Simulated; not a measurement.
# LaMnSbO (P4/nmm): from the first guess to the electronic structure

Aim: bring LaMnSbO (P4/nmm) to zero pressure, then compute its bands, density of states and charges.

Program: an electronic-structure code. Level of theory: DFT PBE, scalar-relativistic, plane waves, PAW. These are calculated values, not measurements.

Spin polarisation is switched off on purpose; where the compound carries moments, volume, stiffness and gap are then not the real material's.

**The experiment to reproduce.**

From “Structural and 121Sb M\"ossbauer Spectroscopic Investigations of the Antimonide Oxides REMnSbO (RE = La, Ce, Pr, Nd, Sm, Gd, Tb) and REZnSbO (RE = La, Ce, Pr)”, 2008, arxiv:0804.1855, for a bulk crystal of LaMnSbO at 300 K: lattice constant a 4.2395 Å.

The runs below are set against these values where they give the same quantity.

## (1) The system as given

Symmetry: P4/nmm, No. 129, tetragonal system. Conventional cell: a = 4.320 Å, b = 4.320 Å, c = 9.729 Å, α = 90.00°, β = 90.00°, γ = 90.00°. Around La (site symmetry 4mm) lie 4 O at 2.43 Å. Around Mn (site symmetry -4m2) lie 4 Sb at 2.84 Å and 4 Mn at 3.05 Å. Sb (site symmetry 4mm) has 4 Mn at 2.84 Å as nearest neighbours. O (site symmetry -4m2) has 4 La at 2.43 Å as nearest neighbours.

Structure file:

```
La Mn Sb O
1.0
     4.32007    0.00000    0.00000
     0.00000    4.32007    0.00000
     0.00000    0.00000    9.72945
La Mn Sb O
2 2 2 2
Direct
  0.00000 0.50000 0.88575
  0.50000 0.00000 0.11425
  0.00000 0.00000 0.50000
  0.50000 0.50000 0.50000
  0.50000 0.00000 0.68878
  0.00000 0.50000 0.31122
  0.50000 0.50000 0.00000
  0.00000 0.00000 0.00000
```

## (2) Full relaxation

input.yaml

```yaml
crystal:
  lattice:
    - [4.320066, 0.0, 0.0]
    - [0.0, 4.320066, 0.0]
    - [0.0, 0.0, 9.729454]
  atoms:
    - { symbol: La, position: [0.0, 0.5, 0.885753] }
    - { symbol: La, position: [0.5, 0.0, 0.114247] }
    - { symbol: Mn, position: [0.0, 0.0, 0.5] }
    - { symbol: Mn, position: [0.5, 0.5, 0.5] }
    - { symbol: Sb, position: [0.5, 0.0, 0.688779] }
    - { symbol: Sb, position: [0.0, 0.5, 0.311221] }
    - { symbol: O, position: [0.5, 0.5, 0.0] }
    - { symbol: O, position: [0.0, 0.0, 0.0] }
basis:
  ecutwfc: 420
  ecutrho_ratio: 4
kpoints:
  mp_grid: { grid: [8, 8, 4] }
hamiltonian:
  xc: pbe
scf:
  occupations: { method: gaussian, width: 0.05 }
output:
  forces: true
  stress: true
  eigenvalues: true
relax:
  f_tol: 0.01
  max_steps: 60
  cell: { stress_tol: 0.04 }
```

Started as:

```sh
$ dft run input.yaml --threads 2 --pin off --max-ram 5120MiB --backend cpu --events-out ev --progress --plain --runs-dir out
```

The log of the run:

```text
Warning: RAYON_NUM_THREADS=2 ignored (pool sized by the plan → 2); use --threads N
Engine: dft, x86_64-unknown-linux-gnu
Pseudopotentials: kind: paw
Pseudopotential: La, paw, valence charge 11, recommended cutoff 420 eV (normal), La.paw
Pseudopotential: Mn, paw, valence charge 15, recommended cutoff 420 eV (normal), Mn.paw
Pseudopotential: Sb, paw, valence charge 15, recommended cutoff 420 eV (normal), Sb.paw
Pseudopotential: O, paw, valence charge 6, recommended cutoff 420 eV (normal), O.paw
Functional definition: PBE
  parameter kappa = 0.804
  parameter beta = 0.06672455060314922
  exchange = pbe_x(kappa = kappa, mu = beta*pi^2/3)
  correlation = pbe_c(beta = beta)
Crystal: 8 atoms, lattice volume = 181.581 Å³
Basis set: ecut = 420 eV, 3529 PW (Γ), exchange–correlation on 60×60×144 points (8 copies of the dense FFT grid, shifted against one another)
Bands: 57, of which v1, the nominal top of the filled ones, is band 47 counted from 1 (46 counted from 0)
Symmetry: 16 space group operations
Space group: P4/nmm (ITA 129), of the structure as read, at distance tolerance 5.7e-5 Å
k-points: 45 of 256
Non-local potential: La, projectors of the file, l = 0: 3, l = 1: 2, l = 2: 2, l = 3: 3
Non-local potential: Mn, projectors of the file, l = 0: 3, l = 1: 2, l = 2: 3, l = 3: 1
Non-local potential: Sb, projectors of the file, l = 0: 2, l = 1: 2, l = 2: 2, l = 3: 2
Non-local potential: O, projectors of the file, l = 0: 2, l = 1: 2, l = 2: 1
PAW form: soft (Blöchl's): semilocal exchange-correlation on the pseudo side does not see the compensation charge
PAW one-centre angular grid: La, 590 points (default); XC on 64 Gauss nodes
PAW one-centre angular grid: Mn, 590 points (default); XC on 64 Gauss nodes
PAW one-centre angular grid: Sb, 590 points (default); XC on 64 Gauss nodes
PAW one-centre angular grid: O, 110 points (default); XC on 64 Gauss nodes
Initial density: superposition of atomic densities (neutral atoms: chi_scale 0, normalization atom), corrected by the library's trained network
Initial wavefunctions: pseudopotential atomic-orbital guess
Functional: x = pbe(κ = 0.804, μ = 0.2195149727645171), c = pbe(β = 0.06672455060314922)
SCF iter   1: F=—  HF=-34407.081064 eV  |F-HF|=—  |Δ(HF+E_count)|=         —  Δρ=7.09e-3  dr2=2.40e-2  ethr=1.77e-3  ⟨swp⟩=7.6  Hψ=10141  notcnv=0
preconditioner: auto → Resta (q_TF=auto, 2.445 Å⁻¹)  ε∞=6.7  [insulator: Δε(μ)=0.072 eV  Ē_g=8.489 eV  σ=0.050 eV  W_gap=0.68  n_scr=54 (ndim 8)  ℏωp=20.2 eV  f_vac=0.000  D(μ)=8.70/eV (n_scr^D=68)  ε∞_Penn≈6.7]
SCF iter   2: F=—  HF=-34407.084688 eV  |F-HF|=—  |Δ(HF+E_count)|=   3.62e-3  Δρ=3.19e-3  dr2=9.00e-3  ethr=2.55e-5  ⟨swp⟩=2.2  Hψ=5250  notcnv=0  defer=28
SCF iter   3: F=—  HF=-34407.084529 eV  |F-HF|=—  |Δ(HF+E_count)|=   1.59e-4  Δρ=1.53e-3  dr2=1.93e-3  ethr=9.57e-6  ⟨swp⟩=2.0  Hψ=3171  notcnv=0  defer=28
SCF iter   4: F=—  HF=-34407.084491 eV  |F-HF|=—  |Δ(HF+E_count)|=   3.79e-5  Δρ=4.84e-4  dr2=2.95e-4  ethr=2.06e-6  ⟨swp⟩=2.0  Hψ=3223  notcnv=0  defer=28
SCF iter   5: F=—  HF=-34407.084492 eV  |F-HF|=—  |Δ(HF+E_count)|=   2.28e-7  Δρ=2.85e-4  dr2=7.76e-5  ethr=3.13e-7  ⟨swp⟩=2.0  Hψ=3024  notcnv=0  defer=28
SCF iter   6: F=—  HF=-34407.084430 eV  |F-HF|=—  |Δ(HF+E_count)|=   6.18e-5  Δρ=7.52e-5  dr2=1.34e-5  ethr=8.25e-8  ⟨swp⟩=2.4  Hψ=3450  notcnv=0  defer=37
SCF iter   7: F=—  HF=-34407.084431 eV  |F-HF|=—  |Δ(HF+E_count)|=   8.55e-7  Δρ=5.21e-5  dr2=4.68e-6  ethr=1.43e-8  ⟨swp⟩=2.0  Hψ=3495  notcnv=0  defer=40
SCF iter   8: F=—  HF=-34407.084430 eV  |F-HF|=—  |Δ(HF+E_count)|=   3.95e-7  Δρ=2.37e-5  dr2=1.13e-6  ethr=4.97e-9  ⟨swp⟩=2.0  Hψ=2996  notcnv=0  defer=40
SCF iter   9: F=-34407.084430 eV  HF=-34407.084430 eV  |F-HF|=3.00e-8  |Δ(HF+E_count)|=   8.01e-9  Δρ=4.33e-6  dr2=4.25e-8  ethr=1.06e-10  ⟨swp⟩=13.7  Hψ=14269  notcnv=0
SCF 1 converged in 9 iterations: F = -34407.084430 eV  dr2 = 4.25e-8
relax step   1: F+E_penalty+E_count = -34407.08443029 eV  Δ(F+E_penalty+E_count) = +0.000e0 eV  max|allowed force component| = 2.482e0 eV/Å  Δτ_max = 0.0000 Å  P = -10.637 GPa  Ω = 181.581 Å³  (9 SCF iters, dr2 threshold 1.00e-7 eV, accepted)
[... from here on, the SCF cycles and remarks between the steps are left out ...]
relax step   2: F+E_penalty+E_count = -34408.57933844 eV  Δ(F+E_penalty+E_count) = -1.495e0 eV  max|allowed force component| = 7.814e-1 eV/Å  Δτ_max = 0.1950 Å  P = -3.548 GPa  Ω = 165.692 Å³  energy of the carried Pulay correction = +1.477e-2 eV  (11 SCF iters, dr2 threshold 8.00e-7 eV, accepted)
relax step   3: F+E_penalty+E_count = -34408.61262799 eV  Δ(F+E_penalty+E_count) = -3.329e-2 eV  max|allowed force component| = 1.542e0 eV/Å  Δτ_max = 0.1949 Å  P = +1.512 GPa  Ω = 152.795 Å³  energy of the carried Pulay correction = +2.779e-2 eV  (10 SCF iters, dr2 threshold 8.00e-7 eV, accepted)
relax step   4: F+E_penalty+E_count = -34408.73730436 eV  Δ(F+E_penalty+E_count) = -1.247e-1 eV  max|allowed force component| = 7.022e-1 eV/Å  Δτ_max = 0.1347 Å  P = +0.072 GPa  Ω = 161.599 Å³  energy of the carried Pulay correction = +1.879e-2 eV  (9 SCF iters, dr2 threshold 8.00e-7 eV, accepted)
relax step   5: F+E_penalty+E_count = -34408.77621748 eV  Δ(F+E_penalty+E_count) = -3.891e-2 eV  max|allowed force component| = 3.115e-1 eV/Å  Δτ_max = 0.1001 Å  P = -0.853 GPa  Ω = 159.348 Å³  energy of the carried Pulay correction = +2.105e-2 eV  (8 SCF iters, dr2 threshold 8.00e-7 eV, accepted)
relax step   6: F+E_penalty+E_count = -34408.79496913 eV  Δ(F+E_penalty+E_count) = -1.875e-2 eV  max|allowed force component| = 1.643e-2 eV/Å  Δτ_max = 0.0274 Å  P = +0.035 GPa  Ω = 158.495 Å³  energy of the carried Pulay correction = +2.191e-2 eV  (8 SCF iters, dr2 threshold 8.00e-7 eV, accepted)
relax step   7: F+E_penalty+E_count = -34408.79577986 eV  Δ(F+E_penalty+E_count) = -8.107e-4 eV  max|allowed force component| = 4.604e-2 eV/Å  Δτ_max = 0.0041 Å  P = -0.048 GPa  Ω = 158.761 Å³  energy of the carried Pulay correction = +2.164e-2 eV  (6 SCF iters, dr2 threshold 3.12e-7 eV, accepted)
relax step   8: F+E_penalty+E_count = -34408.79681073 eV  Δ(F+E_penalty+E_count) = -1.031e-3 eV  max|allowed force component| = 4.127e-3 eV/Å  Δτ_max = 0.0043 Å  P = +0.048 GPa  Ω = 158.628 Å³  energy of the carried Pulay correction = +2.177e-2 eV  (6 SCF iters, dr2 threshold 1.32e-7 eV, accepted)
relax step   9: F+E_penalty+E_count = -34408.79674493 eV  Δ(F+E_penalty+E_count) = +6.580e-5 eV  max|allowed force component| = 6.273e-4 eV/Å  Δτ_max = 0.0002 Å  P = -0.000 GPa  Ω = 158.709 Å³  energy of the carried Pulay correction = +2.169e-2 eV  (6 SCF iters, dr2 threshold 9.65e-9 eV, accepted)
relax step  10: F+E_penalty+E_count = -34408.78469812 eV  Δ(F+E_penalty+E_count) = +1.205e-2 eV  max|allowed force component| = 7.482e-4 eV/Å  Δτ_max = 0.0000 Å  P = -0.114 GPa  Ω = 158.709 Å³  stress off target by 1.24e-1 GPa  SCF on the basis re-selected at this cell (its energy is not comparable with the rows above)  (8 SCF iters)
relax step  11: F+E_penalty+E_count = -34408.78502754 eV  Δ(F+E_penalty+E_count) = -3.294e-4 eV  max|allowed force component| = 1.771e-2 eV/Å  Δτ_max = 0.0019 Å  P = -0.001 GPa  Ω = 158.442 Å³  energy of the carried Pulay correction = +2.753e-4 eV  (6 SCF iters, dr2 threshold 3.87e-8 eV, accepted)
relax step  12: F+E_penalty+E_count = -34408.78499848 eV  Δ(F+E_penalty+E_count) = +2.906e-5 eV  max|allowed force component| = 3.677e-4 eV/Å  Δτ_max = 0.0011 Å  P = +0.000 GPa  Ω = 158.494 Å³  energy of the carried Pulay correction = +2.217e-4 eV  (6 SCF iters, dr2 threshold 1.96e-8 eV, accepted)
relax step  13: F+E_penalty+E_count = -34408.78474240 eV  Δ(F+E_penalty+E_count) = +2.561e-4 eV  max|allowed force component| = 3.730e-4 eV/Å  Δτ_max = 0.0000 Å  P = -0.001 GPa  Ω = 158.494 Å³  stress off target by 1.57e-3 GPa  SCF on the basis re-selected at this cell (its energy is not comparable with the rows above)  (6 SCF iters)
basis re-selected at this cell: Δ(F+E_penalty+E_count) = +2.561e-4 eV, ΔP = -0.001 GPa vs the last step (what re-selecting the basis moved, of the pressure what is left beyond the Pulay correction that the steps carried, after the strain that the cell walked since its last selection, with what the two solves' SCF thresholds leave and, on support functions, any second-order correction that the steps lacked; it is no measure of the basis error at this ecutwfc). This SCF's stress stands 1.57e-3 GPa from its target on what of the cell is left free (relax.cell.stress_tol is 4.00e-2 GPa) and its largest allowed force component is 3.73e-4 eV/Å (relax.f_tol is 1.00e-2 eV/Å): within both
SCF converged after 6 iterations
Free energy (F): -34408.784742 eV
Harris-Foulkes:  -34408.784742 eV  (|F-HF|=7.28e-12)
Internal energy: -34408.780495 eV  (E = F + TS)
E sigma→0 (E₀):  -34408.782619 eV
Entropy (-TS):   -0.004248 eV (-0.531 meV/atom)
Fermi energy:    12.306712 eV
--- Per-component energies (eV) ---
  E_band       = -816.719248
  E_kinetic    = 1769.896934
  E_local      = -10665.350186  (includes V_loc(G=0)·N_el)
  E_nonlocal   = 1501.622029
  E_hartree    = 4673.889097
  E_xc         = -933.824245
  E_vxc        = -971.667900  (∫ρ·V_xc dr)
  E_paw        = -22907.516107  (= ΣΔE_a)
  E_vpaw       = -1799.003112  (= ΣTr[D̂ρ^β])
  E_aug_tail   = 0.004830  (compensation charges beyond the density's cutoff)
  E_ewald      = -7847.502847
  E_smearing   = -0.004248  (= −TS)
  E_closure    = 0.000000  (closes the sum)
  Σ components = -34408.784742   (vs F -34408.784742, Δ=0.00e0)
--- Forces (eV/Å), atoms counted from 1 ---
  atom   1  La     0.00000000     0.00000000     0.00037302
  atom   2  La     0.00000000     0.00000000    -0.00037302
  atom   3  Mn     0.00000000     0.00000000    -0.00000000
  atom   4  Mn     0.00000000     0.00000000     0.00000000
  atom   5  Sb     0.00000000     0.00000000    -0.00032244
  atom   6  Sb     0.00000000     0.00000000     0.00032244
  atom   7  O      0.00000000     0.00000000     0.00000000
  atom   8  O      0.00000000     0.00000000    -0.00000000
  max |Σ_I F_I| component: 8.32e-17 eV/Å
--- Stress (GPa, compression-positive) ---
       -0.001569       0.000000       0.000000
        0.000000      -0.001569       0.000000
        0.000000       0.000000      -0.000972
  P = ⅓ Tr σ = -0.0014 GPa (-0.014 kbar)
--- Band table (eV; the first three rows and the last of 45) ---
  k-point 0: bands = ["-66.4585", "-66.4426", "-35.3048", "-35.3048", "-35.2213", "-35.2213", "-35.1855", "-35.1671", "-20.0472", "-19.8383", "-16.1101", "-16.1045", "-16.0867", "-16.0867", "-16.0862", "-16.0862", "-16.0805", "-16.0782", "-16.0478", "-16.0475", "-7.1942", "-5.9140", "-3.9220", "-3.9220", "-3.5311", "-3.4565", "-3.4565", "-2.2482", "1.8598", "2.9141", "7.1522", "7.4951", "7.7522", "7.7522", "8.2042", "8.9639", "8.9639", "9.3250", "9.9637", "9.9637", "10.6126", "10.8944", "10.8944", "11.8722", "11.8746", "12.7696", "12.7696", "12.8071", "12.8227", "13.4477", "14.0800", "14.2458", "14.6160", "14.6160", "14.7001", "14.9096", "14.9096"]
[... 3 lines left out ...]
--- Relaxed structure (11 steps of the walk, 11 accepted, 2 SCFs on fresh bases) ---
  F+E_penalty+E_count = -34408.78474240 eV   max|allowed force component| = 3.730e-4 eV/Å   (the final SCF, on the basis selected at the relaxed cell)
  cell:  # Å, volume = 158.4937 Å³
    - [4.069642363046846, -8.080382542430548e-34, 0.0]
    - [-8.080382542430548e-34, 4.069642363046847, 0.0]
    - [0.0, 0.0, 9.569728146813391]
  atoms:
    - { symbol: La, position: [-2.486785611848303e-34, 0.5, 0.871368075335045] }
    - { symbol: La, position: [0.5, -7.031090271594906e-35, 0.12863192466495516] }
    - { symbol: Mn, position: [1.38131536927036e-33, 7.213942154819044e-35, 0.5] }
    - { symbol: Mn, position: [0.5, 0.5, 0.5] }
    - { symbol: Sb, position: [0.5, -1.5181059923870854e-34, 0.6630311035778284] }
    - { symbol: Sb, position: [-1.5638189631931208e-33, 0.5, 0.3369688964221718] }
    - { symbol: O, position: [0.5, 0.5, 1.782960766325434e-19] }
    - { symbol: O, position: [8.742061464620784e-34, -3.091067549741413e-36, 1.7829607663254348e-19] }
```

It took 2.4 min on 2 threads of Intel Xeon 6975P-C (Granite Rapids), shared host; peak memory 0.79 GiB.

The steps of the relaxation:

| step | energy from step 1 (meV/atom) | largest force component (eV/Å) | pressure (GPa) | volume (Å³/atom) |
| --- | --- | --- | --- | --- |
| 1 | 0.0 | 2.482 | -10.64 | 22.698 |
| 2 | -186.9 | 0.781 | -3.55 | 20.712 |
| 3 | -191.0 | 1.542 | 1.51 | 19.099 |
| 4 | -206.6 | 0.702 | 0.07 | 20.200 |
| 5 | -211.5 | 0.312 | -0.85 | 19.919 |
| 6 | -213.8 | 0.016 | 0.03 | 19.812 |
| 7 | -213.9 | 0.046 | -0.05 | 19.845 |
| 8 | -214.0 | 0.004 | 0.05 | 19.829 |
| 9 | -214.0 | 0.001 | 0.00 | 19.839 |
| 10 | -212.5 | 0.001 | -0.11 | 19.839 |
| 11 | -212.6 | 0.018 | 0.00 | 19.805 |
| 12 | -212.6 | 0.000 | 0.00 | 19.812 |
| 13 | -212.5 | 0.000 | 0.00 | 19.812 |

Step 1 is the start. Step 10 repeats a cell on a basis chosen anew, so the energy can jump there without a move. Step 13 repeats the geometry before it on a plane-wave basis chosen anew for the final cell, which leaves the energy as it was.

Result: volume 19.812 Å³/atom, pressure 0.00 GPa, a metal on this mesh.

## (3) Full relaxation once more, on the mesh of the new cell

input.yaml

```yaml
crystal:
  lattice:
    - [4.069642363, 0.0, 0.0]
    - [0.0, 4.069642363, 0.0]
    - [0.0, 0.0, 9.5697281468]
  atoms:
    - { symbol: La, position: [0.0, 0.5, 0.8713680753] }
    - { symbol: La, position: [0.5, 0.0, 0.1286319247] }
    - { symbol: Mn, position: [0.0, 0.0, 0.5] }
    - { symbol: Mn, position: [0.5, 0.5, 0.5] }
    - { symbol: Sb, position: [0.5, 0.0, 0.6630311036] }
    - { symbol: Sb, position: [0.0, 0.5, 0.3369688964] }
    - { symbol: O, position: [0.5, 0.5, 0.0] }
    - { symbol: O, position: [0.0, 0.0, 0.0] }
basis:
  ecutwfc: 420
  ecutrho_ratio: 4
kpoints:
  mp_grid: { grid: [8, 8, 4] }
hamiltonian:
  xc: pbe
scf:
  occupations: { method: gaussian, width: 0.05 }
output:
  forces: true
  stress: true
  eigenvalues: true
relax:
  f_tol: 0.01
  max_steps: 30
  cell: { stress_tol: 0.04 }
```

Started as:

```sh
$ dft run input.yaml --threads 2 --pin off --max-ram 5120MiB --backend cpu --events-out ev --progress --plain --runs-dir out
```

The log of the run (excerpt; [...] marks lines left out):

```text
Warning: RAYON_NUM_THREADS=2 ignored (pool sized by the plan → 2); use --threads N
[...]
[... 6 set-up lines as earlier in the session ...]
[...]
Crystal: 8 atoms, lattice volume = 158.494 Å³
Basis set: ecut = 420 eV, 3103 PW (Γ), exchange–correlation on 60×60×128 points (8 copies of the dense FFT grid, shifted against one another)
Bands: 57, of which v1, the nominal top of the filled ones, is band 47 counted from 1 (46 counted from 0)
[... 1 set-up line as earlier in the session ...]
[...]
--- Stress (GPa, compression-positive) ---
       -0.001569       0.000000       0.000000
        0.000000      -0.001569       0.000000
        0.000000       0.000000      -0.000972
  P = ⅓ Tr σ = -0.0014 GPa (-0.014 kbar)
--- Band table (eV; the first three rows and the last of 45) ---
[...]
--- Relaxed structure (1 steps of the walk, 1 accepted, 1 SCFs on fresh bases) ---
  F+E_penalty+E_count = -34408.78474240 eV   max|allowed force component| = 3.723e-4 eV/Å   (the final SCF, on the basis selected at the relaxed cell)
  cell:  # Å, volume = 158.4937 Å³
    - [4.069642363, 0.0, 0.0]
    - [0.0, 4.069642363, 0.0]
    - [0.0, 0.0, 9.5697281468]
  atoms:
    - { symbol: La, position: [0.0, 0.5, 0.8713680752999999] }
    - { symbol: La, position: [0.5, 0.0, 0.12863192469999998] }
    - { symbol: Mn, position: [0.0, 0.0, 0.49999999999999994] }
    - { symbol: Mn, position: [0.5, 0.5, 0.49999999999999994] }
    - { symbol: Sb, position: [0.5, 0.0, 0.6630311035999998] }
    - { symbol: Sb, position: [0.0, 0.5, 0.33696889639999994] }
    - { symbol: O, position: [0.5, 0.5, 0.0] }
    - { symbol: O, position: [0.0, 0.0, 0.0] }
```

It took 18 s on 2 threads of Intel Xeon 6975P-C (Granite Rapids), shared host; peak memory 0.76 GiB.

Step by step:

```
step  energy from step 1 (meV/atom)  largest force component (eV/Å)  pressure (GPa)  volume (Å³/atom)
   1                            0.0                           0.000            0.00            19.812
   2                            0.0                           0.000            0.00            19.812
```

Step 1 is the start. Step 2 repeats the geometry before it on a plane-wave basis chosen anew for the final cell, which leaves the energy as it was. The run keeps the 16 symmetry operations that it found, so it can't reach a distortion that breaks them.

In short: volume 19.812 Å³/atom, pressure 0.00 GPa, metallic.

## (4) The cell, before and after

How the cell compares, before and after:

| cell as typed | before | after | change |
| --- | --- | --- | --- |
| a (Å) | 4.320 | 4.070 | -5.8 % |
| b (Å) | 4.320 | 4.070 | -5.8 % |
| c (Å) | 9.729 | 9.570 | -1.6 % |
| volume (Å³/atom) | 22.698 | 19.812 | -12.7 % |
| shortest distance (Å) | 2.429 | 2.378 | -2.1 % |
| space group | P4/nmm | P4/nmm | same |

(Continued in part 2 of 2.)
